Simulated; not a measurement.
**CaIrSi3**

Method: PBE, scalar-relativistic; no spin polarisation; PAW, 420 eV, Γ-centred 10×10×10 mesh, 0.05 eV Gaussian smearing; PAW files: the program's generated set soft_2.

```
Ca Ir Si
1.0
    -2.10793    2.10793    4.95090
     2.10793   -2.10793    4.95090
     2.10793    2.10793   -4.95090
Ca Ir Si
1 1 3
Direct
  0.00001 0.00001 0.00000
  0.64709 0.64709 0.00000
  0.40861 0.40861 0.00000
  0.25921 0.75921 0.50000
  0.75921 0.25921 0.50000
```

The chain of runs began from a structure of the Materials Project database, expanded in volume; all values here are this work's own. Such entries can be computed or ordered models and not known phases.

The cell is relaxed to zero pressure at this level.

Path: Γ–X–P–N–Γ–M–S | S0–Γ | X–R | G–M, with Γ = (0.000, 0.000, 0.000), X = (0.000, 0.000, 0.500), P = (0.250, 0.250, 0.250), N = (0.000, 0.500, 0.000), M = (0.500, 0.500, -0.500), S = (0.295, 0.705, -0.295), S0 = (-0.295, 0.295, 0.295), R = (-0.091, 0.091, 0.500), G = (0.500, 0.500, -0.091) in reciprocal vectors of the calculation's cell.

Bands as a text map, energy in eV from the Fermi level (dashes), each leg drawn with the same width:
```
  3.71 | **            ****     ***    ****** ******* ***          **********
  3.43 |    * *         ****    **          ***********               * *  * 
  3.14 |***  *           *  ****  ***        *  **     *****           ****  
  2.86 |   * *            *  * *     ************    ***                 ****
  2.57 |   ** ***          **** *          ** ** ****       ******    *   ***
  2.29 |         *********                *  ****                 ****       
  2.00 |    *                    *       ****   *       *             **   **
  1.71 |  *               *             **       *                     ****  
  1.43 |                          *    **    *           *               *   
  1.14 | *                 *       *  **      *** ***                   *    
  0.86 |*  *                ***     ***          *        **                 
  0.57 |**                     ******         **  ** *    **            **   
  0.29 | **                        *         *      * *  *             **    
  0.00 |------------------*****---*-------------*------***--------------*-*--
 -0.29 |  *                    ***        ***        *                **   **
 -0.57 |   *             * **            *       *      *              * *   
 -0.86 |  ****          *    **** *     *             ****           **      
 -1.14 |***               *     ******        **  ******  **      ****    *  
 -1.43 |    * ***      * *   ***      **  ****  **   *      ********* *    **
 -1.71 |   *   **********   *          * *        ***  **   ******   *       
 -2.00 |  **************   *    ***   ***      ***  *       *********        
 -2.29 |**   *          ***    *   ****  ******      **  ***               **
 -2.57 |***   *         ***** * *************            ***    *************
 -2.86 | * *********************  **        **          *** ****         *   
 -3.14 |  *    *********        **            ***********   *****     *** *  
 -3.43 |   *****************   *                *     *     **********   *   
 -3.71 |  **  *         *   ***                  *******          ***** *    
 -4.00 |**  **           * **  *******          *****   ****          **     
        Γ      X      P      N      Γ      M      SS       ΓX      RG       M
```

By these bands, is it a metal or an insulator, and if it has a gap, where are the band edges on this path?

A metal: bands cross the Fermi level.

With 39 valence electrons in the calculation's cell and no magnetic order, the bands, two electrons each, can't all be full or empty: band theory demands a metal. (Only strong correlation, outside this picture, could make a Mott insulator of it.)

For elements this heavy, spin–orbit coupling would shift levels and gaps; it isn't included here. Spin polarisation wasn't tried.

Timing: the PBE single point behind this (5 atoms in its input) took 47 s (wall time) on 4 threads of Arm Neoverse V2, with a peak memory of 0.81 GiB. The command was `dft run input.yaml --threads 4 --pin off --max-ram 7168MiB --backend cpu --events-out ev --progress --plain --runs-dir out`. The host was shared, and the program was a development build.
